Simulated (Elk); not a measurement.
# Ni: the change of interstitial charge and cell moment with volume per atom

All-electron APW+lo DFT of a crystal at fixed atoms; charges and moments inside the muffin-tin spheres and between them, moments signed along the start. The results are calculated, by Elk 11.2.3 patched.

Cell of the first row (space group P6_3/mmc, No. 194):
```
CELL_PARAMETERS angstrom
2.39800 0.00000 0.00000
-1.19900 2.07680 0.00000
0.00000 0.00000 3.98970
ATOMIC_POSITIONS crystal
Ni 0.33333 0.66667 0.25000
Ni 0.66667 0.33333 0.75000
```

Settings of every row: method all-electron APW+lo; functional PBE; relativity scalar; k mesh 15x15x8; filling fermi-dirac; smearing width 0.0544 eV; radius times cutoff 8; density cutoff 16 1/bohr; wave l max 10; potential l max 7; inner l max 3; radial mesh scale 2; empty states per atom 8; radial step 4; loop limit 120; seed field 0.5 atomic units; point nuclei yes; added local orbitals none.

Atom:
```
element  start moment (sign of the seed field)  sphere radius (Å)
     Ni                                      1             1.1219
     Ni                                      1             1.1219
```

Limits: a known weakness of the program can leave such a cell on a higher state; few empty states for spin; the cell comes from a prototype or a list of computed structures and needn't be the stable phase.

```
row  volume per atom (Å³)  interstitial charge (electrons)  cell moment (bohr magneton)  interstitial moment (bohr magneton)
  1                 9.935                           2.4517                        1.273                               -0.058
  2                10.146                           2.5091                        1.282                               -0.061
  3                10.357                           2.5626                         1.29                               -0.064
  4                10.463                           2.5881                        1.294                               -0.065
  5                10.569                           2.6127                        1.297                               -0.066
  6                10.674                           2.6365                          1.3                               -0.068
  7                 10.78                           2.6595                        1.303                               -0.069
  8                10.992                           2.7033                        1.308                               -0.072
  9                11.203                                ?                            ?                                    ?
```

Question: what interstitial charge and cell moment should row 9 give?

Worked fit of interstitial charge. Take t = volume per atom − 10, in Å³. The shown rows have t = -0.065, 0.146, 0.357, 0.463, 0.569, 0.674, 0.78, 0.992. Least squares give interstitial charge = 2.46979 + 0.273252 × t − 0.0383 × t² electrons; a straight line predicts inner rows, each left out in turn, worse (root mean square 0.0032 against 0.00019 electrons). The rows lie off it by -0.0002, 0.0002, 0.0001, 0.0000, -0.0002, -0.0001, -0.0001, 0.0001. The withheld row has t = 1.203, so the fit gives 2.46979 + 0.273252 × (1.203) − 0.0383 × (1.203)² = 2.7431 electrons.

The calculation gave 2.7444 electrons. The fit lies 0.0013 electrons (0.44 % of the column's range) below it; its largest miss of a shown row is 0.0002 electrons. This row lies beyond the range of the fit.

Worked fit of cell moment. Take t = volume per atom − 10, in Å³. The shown rows have t = -0.065, 0.146, 0.357, 0.463, 0.569, 0.674, 0.78, 0.992. Least squares give cell moment = 1.2759 + 0.04382 × t − 0.0116 × t² bohr magneton; a straight line predicts inner rows, each left out in turn, worse (root mean square 0.001 against 0.00019 bohr magneton). All shown rows lie on it to the printed digit. The withheld row has t = 1.203, so the fit gives 1.2759 + 0.04382 × (1.203) − 0.0116 × (1.203)² = 1.312 bohr magneton.

The calculation gave 1.312 bohr magneton. The fit meets it to the printed digit. This row lies beyond the range of the fit.

The other values of row 9: interstitial moment -0.075 bohr magneton.

Run times: 9 timed runs behind this (inputs of 2 atoms) needed 6.4 to 6.8 min of wall time each (median 6.7 min), on one thread of Arm Neoverse N1. Launch command: `OMP_NUM_THREADS=1 elk`. The hosts were shared with other jobs.
